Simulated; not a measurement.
Pb:

```
CELL_PARAMETERS angstrom
3.48000 0.00000 0.00000
-1.74000 3.01377 0.00000
0.00000 0.00000 5.59000
ATOMIC_POSITIONS crystal
Pb 0.66667 0.33333 0.75000
Pb 0.33333 0.66667 0.25000
```

This isn't the form of Pb at room conditions, which is fcc.

| Quantity | Value |
| --- | --- |
| Program | unnamed code |
| Task | relaxation of cell and atoms |
| Functional | B3LYP |
| Potentials or basis | built-in PAW |
| Cutoff | 420 eV (not typed: the program's choice for these potentials) |
| k mesh | 5 × 5 × 3 |
| Occupations | fermi-dirac, width 0.05 eV |
| Spin | no spin polarisation |

At the start: volume 29.31 Å³/atom.

**Question.** Where does the relaxation end?

**Answer.** It ends after 6 steps and the volume is 33.81 Å³/atom (+15.3 %); space group P6_3/mmc (No. 194, to 0.05 Å).

The path:
| step | energy change (eV) | largest force (eV/Å) | volume (Å³) |
| --- | --- | --- | --- |
| 1 | 0.0000 | 0.0000 | 58.63 |
| 2 | -0.1574 | 0.0000 | 67.62 |
| 3 | -0.1667 | 0.0000 | 67.91 |
| 4 | -0.1691 | 0.0000 | 67.70 |
| 5 | -0.1692 | 0.0000 | 67.61 |
| 6 | -0.1699 | 0.0000 | 67.61 |

Final structure:
```
Pb
1.0
     3.60282    0.00000    0.00000
    -1.80141    3.12014    0.00000
     0.00000    0.00000    6.01464
Pb
2
Direct
  0.66667 0.33333 0.75000
  0.33333 0.66667 0.25000
```

Caveat: the k mesh is coarse (spacing up to 0.42 Å⁻¹), so the values aren't converged, least of all with exact exchange; the volume moved by over 15 %; the plane-wave basis is chosen anew once the cell has moved, so the energies of steps on either side of that aren't comparable; the volume moved by +15 % from the deposited cell, more than functionals usually miss; the PAW data sets come from PBE, with cores solved anew for the run's functional, which leaves a small shift of forces and pressure.

Cost: the B3LYP cell relaxation behind this (2 atoms in its input) needed 1.9 min (wall time) on one NVIDIA H100 GPU, with 2 threads of AMD EPYC 7R13 (Zen 3). The host was shared, so the time is rough. The program was a development build.
